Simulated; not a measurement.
A plane-wave DFT run (scalar-relativistic PAW potentials unless the input names others): input and command.

```yaml
crystal:
  lattice:
    - [4.2423139741, 0.0, 0.0]
    - [0.0, 4.2423139741, 0.0]
    - [0.0, 0.0, 8.7576056125]
  atoms:
    - { symbol: Sr, position: [0.5, 0.0, 0.1543393354] }
    - { symbol: Sr, position: [0.0, 0.5, 0.8456606646] }
    - { symbol: I, position: [0.5, 0.0, 0.662503699] }
    - { symbol: I, position: [0.0, 0.5, 0.337496301] }
    - { symbol: F, position: [0.5, 0.5, 0.0] }
    - { symbol: F, position: [0.0, 0.0, 0.0] }
basis:
  ecutwfc: 420
kpoints:
  mp_grid: { grid: [6, 6, 4] }
hamiltonian:
  xc: pbe
  dispersion: d3bj
  pseudopotentials: { kind: nc }
scf:
  occupations: { method: gaussian, width: 0.02 }
  max_iter: 100
output:
  forces: true
  eigenvalues: true
  stress: true
magnetization:
  spin_polarized: true
  spin_orbit: true
```

```bash
dft run input.yaml --threads 4 --pin off --max-ram 9216MiB --backend cpu --events-out ev --progress --plain --runs-dir out
```

Q: What is wrong with this input?

A: The program refuses it, because of spin-orbit coupling on scalar files and without noncollinear: true (magnetization: not typed → {"spin_polarized": true, "spin_orbit": true}; hamiltonian.pseudopotentials: not typed → {"kind": "nc"}). Without those keys it is accepted.

Abridged log:
```
Error: 2 input errors — fix all and re-run
  1. inconsistent input (magnetization.spin_orbit, magnetization.noncollinear): true requires noncollinear: true — spin–orbit coupling acts on 2-spinor wavefunctions; set both flags
  2. inconsistent input (magnetization.spin_orbit, hamiltonian.pseudopotentials.kind): true requires a fully-relativistic hamiltonian.pseudopotentials.kind (nc_fr or paw_fr), or kind: all_electron without datasets and paw, which then solves Dirac's equation on LAPW. paw_fr resolves this project's PAW files (source: dft) by j as it reads them
```